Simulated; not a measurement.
Computed with DFT PBE, scalar-relativistic, plane waves, PAW. Settings: cutoff 420 eV, Γ-centred meshes spaced at most about 0.3 Å⁻¹ (2π included), Gaussian smearing. No spin polarisation.

All energies are static (0 K, no zero-point motion).

Question: Which of these relaxed structures of SiO2 is the lowest in energy?
A.

Space group P6_422 (No. 181). a = 5.106 Å, b = 5.106 Å, c = 5.585 Å, α = 90.00°, β = 90.00°, γ = 120.00°
| atom | site | symmetry | x | y | z |
| --- | --- | --- | --- | --- | --- |
| Si | 3d | 222 | 0.0000 | 0.5000 | 0.8333 |
| O | 6i | ..2 | 0.7919 | 0.5839 | 0.0000 |

B.

Space group Pnma (No. 62). a = 8.767 Å, b = 2.693 Å, c = 4.425 Å, α = 90.00°, β = 90.00°, γ = 90.00°
```
atom  site  symmetry       x       y       z
  Si    4c       .m. 0.6354  0.2500  0.0414
   O    4c       .m. 0.7744  0.2500  0.3385
   O    4c       .m. 0.4659  0.2500  0.7901
```

C.

Space group Pmma (No. 51). a = 5.290 Å, b = 2.813 Å, c = 6.299 Å, α = 90.00°, β = 90.00°, γ = 90.00°
```tsv
atom	site	symmetry	x	y	z
Si	2e	mm2	0.7500	0.0000	0.8516
O	2f	mm2	0.7500	0.5000	0.7139
O	2a	.2/m.	0.0000	0.0000	0.0000
```

Answer: A. The next of these, C, lies 112 meV/atom higher. Counting O atoms around Si (those within 1.25 times the shortest such distance or 1.15 times the sum of covalent radii): A has Si 4; C has Si 4; B has Si 6. All come from invented guesses. The lowest form computed isn't among them: it has space group I-42d (No. 122), 15.5 Å³/atom, is reached from a cell as deposited in COD and lies 14 meV/atom below the best shown.

Weakly bound directions are ill-defined at this level, which has no dispersion term (Pmma), and this can change margins and order among such cells. Cells relaxed within their symmetry can be saddle points. Some types were kept out of the candidates beforehand, so the set may lack a known form.
